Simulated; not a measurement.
**What a change of settings does to a run on LaHg**

The cell comes from COD entry 1537926, which wasn't checked; take it as a given geometry. The listed cell was then made from it by scaling, straining or moving an atom.

First run: DFT, r2SCAN, PAW with the program's default frozen-core files, scalar-relativistic.

Command: `dft run input.yaml --threads 1 --pin off --max-ram 2048MiB --backend cpu --events-out ev --progress --plain --runs-dir out` The run took about 130 s on 1 thread of a shared machine.

```yaml
crystal:
  lattice:
    - [3.864, 0.0, 0.0]
    - [0.0, 3.864, 0.0]
    - [0.0, 0.0, 3.864]
  atoms:
    - { symbol: La, position: [0.50328832, 0.50441189, 0.5091171] }
    - { symbol: Hg, position: [-0.00525094, -0.00046406, 0.0025186] }
kpoints:
  mp_grid: { grid: [6, 6, 6] }
scf:
  occupations: { method: fermi_dirac, width: 0.05 }
hamiltonian:
  xc: r2scan
  pseudopotentials: { kind: paw }
output:
  forces: true
  stress: true
  efg: { contact_densities: true }
  write_density: true
  write_potential: true
  elf: true
  volumetric_format: npy
relax:
  f_tol: 0.01
  max_steps: 80
  cell: {}
```

Result: converged; relaxed volume 29.468 Å³/atom; 31 SCF iterations in all.

Spin–orbit coupling is left out, though it moves levels of the heavy atoms by tenths of an eV or more.

The input is then changed:

```diff
@@ -10,5 +10,6 @@
   mp_grid: { grid: [6, 6, 6] }
 scf:
-  occupations: { method: fermi_dirac, width: 0.05 }
+  occupations: { method: tetrahedron_uncorrected }
+  algorithm: direct_min
 hamiltonian:
   xc: r2scan
@@ -18,8 +19,4 @@
   stress: true
   efg: { contact_densities: true }
-  write_density: true
-  write_potential: true
-  elf: true
-  volumetric_format: npy
 relax:
   f_tol: 0.01
```

Predict the outcome of the changed run.

It was refused before any iteration. The program says:
```
Error: inconsistent input (scf.algorithm, scf.occupations.method): direct minimisation with tetrahedron occupations — the free energy that is minimised is that of smeared or fixed occupations, and a tetrahedron fill has neither; use a smearing scheme or fixed occupations, or the default algorithm without scf.convergence.dm_fallback
```
